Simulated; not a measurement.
BaO: energy along a strain

BaO, P4/nmm, a = 4.759 Å, c = 3.951 Å (as given, not relaxed at this level: -7.1 GPa, forces to 0.46 eV/Å). This isn't the usual stable structure of the compound. The program: LDA, PAW, 420 eV, Γ-centred 6×6×6 mesh on 4 atoms, Gaussian smearing 0.05 eV; no spin polarisation. Cell vectors (Å): 4.759 0.000 0.000; 0.000 4.759 0.000; 0.000 0.000 3.951. The cell is strained by x per cent times the pattern (0 0 0 1 0 0) in the order xx yy zz yz xz xy (engineering shears), with fractional coordinates held. y is the free energy over the start, V0 = 22.375 Å³/atom. Symmetry makes y even in x. Points with a strain past 8.5 % were computed too (4) and aren't used here.

```
x (%) y (meV/atom)
-7.50          4.41
 0.00          0.00
 1.87          0.24
 3.75          1.08
 5.62             ?
```

Problem. Fit y = c2 x² + c4 x⁴ to the other rows, get the stiffness along the pattern, and predict the missing energy.

Solution. Least squares on the rows shown. y = 0.07553 x² + 5.107×10⁻⁵ x⁴. The clamped-ion stiffness p·C·p = 2 × 0.7553 eV × 160.2 / 22.375 Å³ = 10.8 GPa, which is C44 in these axes (second derivative at the start, which stands under stress). At x = 5.62 the fit asked for gives 2.44 meV/atom. The run gave 2.46 meV/atom, so the fit is 0.02 meV/atom too low, within twice the rms miss on the fitted rows (0.01 meV/atom).

Cost: 9 of the runs behind this (LDA single point; inputs of 4 atoms) needed 2.1 to 6.8 s of wall time each (median 4.2 s), on one thread (processor not recorded). The program was a development build.
